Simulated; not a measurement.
input.yaml

```yaml
crystal:
  lattice:
    - [3.8480238277, 0.0, 0.0]
    - [-1.9240119139, 3.1737965611, 0.0]
    - [0.0, 0.0, 31.9122888809]
  atoms:
    - { symbol: S, position: [0.3333333333, 0.6666666667, 0.4534924676] }
    - { symbol: Sn, position: [0.0, 0.0, 0.5] }
    - { symbol: S, position: [0.6666666667, 0.3333333333, 0.5465075324] }
  periodic: [true, true, false]
basis:
  ecutwfc: 420
kpoints:
  mp_grid: { grid: [9, 9, 1] }
  band_path:
    path:
      - [0, 0, 0]
      - [0.5, 0, 0]
      - [0.333333333333, 0.333333333333, 0]
      - [0, 0, 0]
    npoints: 8
hamiltonian:
  xc: pbe
  dispersion: d3bj
scf:
  occupations: { method: gaussian, width: 0.02 }
output:
  forces: true
  stress: true
  eigenvalues: true
relax:
  adjacent_minimum: "off"
  f_tol: 0.01
  max_steps: 40
```

It can be run as
```bash
dft run input.yaml --threads 1 --pin off --backend cpu --events-out ev --progress --plain --runs-dir out  # memory cap (--max-ram) not shown
```

Computed with DFT PBE+D3(BJ), scalar-relativistic, plane waves, PAW.

From the run's log, abridged (iterations and final results):

```
SCF iter   1: F=—  HF=-7830.098647 eV  |F-HF|=—  |Δ(HF+E_count)|=         —  Δρ=7.55e-4  dr2=5.69e-3  ethr=1.77e-3  ⟨swp⟩=16.7  Hψ=4479  notcnv=0
SCF iter   2: F=—  HF=-7830.097526 eV  |F-HF|=—  |Δ(HF+E_count)|=   1.12e-3  Δρ=4.61e-4  dr2=2.11e-3  ethr=2.19e-5  ⟨swp⟩=4.8  Hψ=1341  notcnv=0
SCF iter   3: F=—  HF=-7830.097512 eV  |F-HF|=—  |Δ(HF+E_count)|=   1.47e-5  Δρ=2.00e-4  dr2=2.49e-4  ethr=8.12e-6  ⟨swp⟩=2.2  Hψ=681  notcnv=0
SCF iter   4: F=—  HF=-7830.097894 eV  |F-HF|=—  |Δ(HF+E_count)|=   3.82e-4  Δρ=9.91e-5  dr2=3.91e-5  ethr=9.56e-7  ⟨swp⟩=2.8  Hψ=928  notcnv=0
SCF iter   5: F=—  HF=-7830.098083 eV  |F-HF|=—  |Δ(HF+E_count)|=   1.89e-4  Δρ=3.82e-5  dr2=5.01e-6  ethr=1.50e-7  ⟨swp⟩=3.4  Hψ=887  notcnv=0
SCF iter   6: F=-7830.098121 eV  HF=-7830.098122 eV  |F-HF|=5.42e-7  |Δ(HF+E_count)|=   3.90e-5  Δρ=1.19e-5  dr2=5.53e-7  ethr=9.62e-9  ⟨swp⟩=14.8  Hψ=2895  notcnv=0
SCF iter   7: F=-7830.098121 eV  HF=-7830.098121 eV  |F-HF|=9.90e-8  |Δ(HF+E_count)|=   2.06e-7  Δρ=5.17e-6  dr2=1.06e-7  ethr=2.13e-9  ⟨swp⟩=4.0  Hψ=1669  notcnv=0
SCF 1 converged in 7 iterations: F = -7830.098121 eV  dr2 = 1.06e-7
relax step   1: F+E_penalty+E_count = -7830.09812132 eV  Δ(F+E_penalty+E_count) = +0.000e0 eV  max|allowed force component| = 3.033e-1 eV/Å  Δτ_max = 0.0000 Å  (7 SCF iters, dr2 threshold 2.50e-6 eV, accepted)
Initial density: handed on by an earlier stage of this run
Initial wavefunctions: those handed on with the density
SCF iter   1: F=—  HF=-7830.088608 eV  |F-HF|=—  |Δ(HF+E_count)|=         —  Δρ=1.83e-3  dr2=1.41e-2  ethr=5.22e-5  ⟨swp⟩=3.4  Hψ=2347  notcnv=0
SCF iter   2: F=—  HF=-7830.084722 eV  |F-HF|=—  |Δ(HF+E_count)|=   3.89e-3  Δρ=7.70e-4  dr2=2.26e-3  ethr=5.22e-5  ⟨swp⟩=3.5  Hψ=856  notcnv=0
SCF iter   3: F=—  HF=-7830.084414 eV  |F-HF|=—  |Δ(HF+E_count)|=   3.08e-4  Δρ=3.60e-4  dr2=7.72e-4  ethr=8.70e-6  ⟨swp⟩=2.7  Hψ=775  notcnv=0
SCF iter   4: F=—  HF=-7830.084285 eV  |F-HF|=—  |Δ(HF+E_count)|=   1.29e-4  Δρ=9.99e-5  dr2=3.07e-5  ethr=2.97e-6  ⟨swp⟩=2.3  Hψ=633  notcnv=0
SCF iter   5: F=-7830.084286 eV  HF=-7830.084286 eV  |F-HF|=6.33e-8  |Δ(HF+E_count)|=   3.27e-7  Δρ=3.71e-5  dr2=3.09e-6  ethr=2.21e-8  ⟨swp⟩=12.3  Hψ=2928  notcnv=0
SCF 2 converged in 5 iterations: F = -7830.084286 eV  dr2 = 3.09e-6
relax step   2: F+E_penalty+E_count = -7830.08428574 eV  Δ(F+E_penalty+E_count) = +1.384e-2 eV  max|allowed force component| = 4.833e-1 eV/Å  Δτ_max = 0.0806 Å  (5 SCF iters, dr2 threshold 5.75e-6 eV, rejected (line search))
SCF iter   1: F=—  HF=-7830.109058 eV  |F-HF|=—  |Δ(HF+E_count)|=         —  Δρ=1.05e-3  dr2=4.58e-3  ethr=1.88e-4  ⟨swp⟩=5.4  Hψ=1527  notcnv=0
SCF iter   2: F=—  HF=-7830.107839 eV  |F-HF|=—  |Δ(HF+E_count)|=   1.22e-3  Δρ=4.47e-4  dr2=7.52e-4  ethr=1.76e-5  ⟨swp⟩=3.8  Hψ=1207  notcnv=0
SCF iter   3: F=—  HF=-7830.107734 eV  |F-HF|=—  |Δ(HF+E_count)|=   1.05e-4  Δρ=2.19e-4  dr2=3.32e-4  ethr=2.89e-6  ⟨swp⟩=3.0  Hψ=768  notcnv=0
SCF iter   4: F=—  HF=-7830.107667 eV  |F-HF|=—  |Δ(HF+E_count)|=   6.73e-5  Δρ=5.83e-5  dr2=9.71e-6  ethr=1.28e-6  ⟨swp⟩=2.4  Hψ=607  notcnv=0
SCF iter   5: F=—  HF=-7830.107736 eV  |F-HF|=—  |Δ(HF+E_count)|=   6.89e-5  Δρ=2.06e-5  dr2=9.59e-7  ethr=3.74e-8  ⟨swp⟩=3.4  Hψ=895  notcnv=0
SCF iter   6: F=-7830.107736 eV  HF=-7830.107736 eV  |F-HF|=2.78e-8  |Δ(HF+E_count)|=   3.86e-8  Δρ=3.25e-6  dr2=4.36e-8  ethr=3.85e-10  ⟨swp⟩=8.4  Hψ=3038  notcnv=0
SCF 3 converged in 6 iterations: F = -7830.107736 eV  dr2 = 4.36e-8
relax step   3: F+E_penalty+E_count = -7830.10773603 eV  Δ(F+E_penalty+E_count) = -9.615e-3 eV  max|allowed force component| = 1.553e-2 eV/Å  Δτ_max = 0.0333 Å  (6 SCF iters, accepted)
SCF iter   1: F=—  HF=-7830.107754 eV  |F-HF|=—  |Δ(HF+E_count)|=         —  Δρ=4.82e-5  dr2=8.75e-6  ethr=2.73e-7  ⟨swp⟩=3.1  Hψ=1258  notcnv=0
SCF iter   2: F=—  HF=-7830.107776 eV  |F-HF|=—  |Δ(HF+E_count)|=   2.18e-5  Δρ=1.98e-5  dr2=1.16e-6  ethr=3.37e-8  ⟨swp⟩=3.2  Hψ=999  notcnv=0
SCF iter   3: F=—  HF=-7830.107776 eV  |F-HF|=—  |Δ(HF+E_count)|=   7.43e-8  Δρ=8.02e-6  dr2=6.16e-7  ethr=4.44e-9  ⟨swp⟩=3.2  Hψ=751  notcnv=0
SCF iter   4: F=-7830.107776 eV  HF=-7830.107776 eV  |F-HF|=7.77e-9  |Δ(HF+E_count)|=   1.30e-7  Δρ=2.63e-6  dr2=2.39e-8  ethr=3.85e-10  ⟨swp⟩=7.2  Hψ=2623  notcnv=0
SCF 4 converged in 4 iterations: F = -7830.107776 eV  dr2 = 2.39e-8
relax step   4: F+E_penalty+E_count = -7830.10777563 eV  Δ(F+E_penalty+E_count) = -3.960e-5 eV  max|allowed force component| = 6.138e-3 eV/Å  Δτ_max = 0.0019 Å  (4 SCF iters, accepted)
SCF converged after 4 iterations
Free energy (F): -7830.107776 eV
Harris-Foulkes:  -7830.107776 eV  (|F-HF|=7.77e-9)
Internal energy: -7830.107776 eV  (E = F + TS)
E sigma→0 (E₀):  -7830.107776 eV
Fermi energy:    -6.167186 eV
--- Per-component energies (eV) ---
  E_band       = -459.238860
  E_kinetic    = 398.448705
  E_local      = -34682.722029  (includes V_loc(G=0)·N_el)
  E_nonlocal   = 26.741520
  E_hartree    = 17220.167612
  E_xc         = -573.748138
  E_vxc        = -267.408608  (∫ρ·V_xc dr)
  E_paw        = -5342.992371  (= ΣΔE_a)
  E_vpaw       = -374.623061  (= ΣTr[D̂ρ^β])
  E_aug_tail   = 0.000003  (compensation charges beyond the density's cutoff)
  E_ewald      = 15124.661097
  E_disp       = -0.664175  (pairwise vdW)
  E_smearing   =  0.000000  (= −TS)
--- Forces (eV/Å), atoms counted from 1 ---
  atom   1  S      0.00000000    -0.00613789     0.00007091
  atom   2  Sn     0.00000000     0.00000000     0.00000000
  atom   3  S      0.00000000     0.00613789    -0.00007091
--- 2D stress c σ (N/m, compression-positive) ---
       -3.010366       0.000000       0.000000
        0.000000      -0.831563       0.000000
        0.000000       0.000000       0.000000
  P = ½ c Tr σ = -1.9210 N/m
--- Band table (eV; the first three rows and the last of 25) ---
  k-point 0: bands = ["-27.6172", "-27.6006", "-27.5792", "-27.5643", "-27.5505", "-19.9980", "-18.3041", "-11.5242", "-7.5800", "-7.4971", "-7.2380", "-7.1630", "-6.9841", "-4.7505", "-3.3067", "-1.8501", "-1.2915"]
  k-point 1: bands = ["-27.6111", "-27.6058", "-27.5778", "-27.5665", "-27.5495", "-19.8673", "-18.2120", "-11.5843", "-8.1800", "-7.9052", "-7.5552", "-7.3183", "-7.0406", "-4.3105", "-2.8388", "-1.5346", "-1.3764"]
  k-point 2: bands = ["-27.6251", "-27.5987", "-27.5799", "-27.5604", "-27.5439", "-19.4896", "-17.9760", "-11.9131", "-9.4271", "-8.5239", "-8.2357", "-7.3141", "-7.0681", "-4.3810", "-2.3612", "-0.9105", "-0.6490"]
  k-point 24: bands = ["-27.6419", "-27.6058", "-27.5599", "-27.5575", "-27.5415", "-18.7349", "-17.7701", "-12.9775", "-10.2988", "-9.6501", "-8.7736", "-7.7530", "-6.9777", "-4.0513", "-1.0354", "-0.3581", "-0.1218"]
--- Relaxed structure (4 steps of the walk, 3 accepted, 0 SCFs on fresh bases) ---
  F+E_penalty+E_count = -7830.10777563 eV   max|allowed force component| = 6.138e-3 eV/Å
  cell:  # Å, volume = 389.7398 Å³
    - [3.8480238277, 0.0, 0.0]
    - [-1.92401191, 3.17379656, 0.0]
    - [0.0, 0.0, 31.9122888809]
  atoms:
    - { symbol: S, position: [0.33336327, 0.66672655, 0.45448438] }
    - { symbol: Sn, position: [0.0, 0.0, 0.5] }
    - { symbol: S, position: [0.66663672, 0.33327344, 0.54551561] }
```

The relaxation met its thresholds.

Run time: the PBE+D3(BJ) relaxation behind this (3 atoms in its input) took 96 s of wall time on one thread (processor not recorded). The program was a development build.
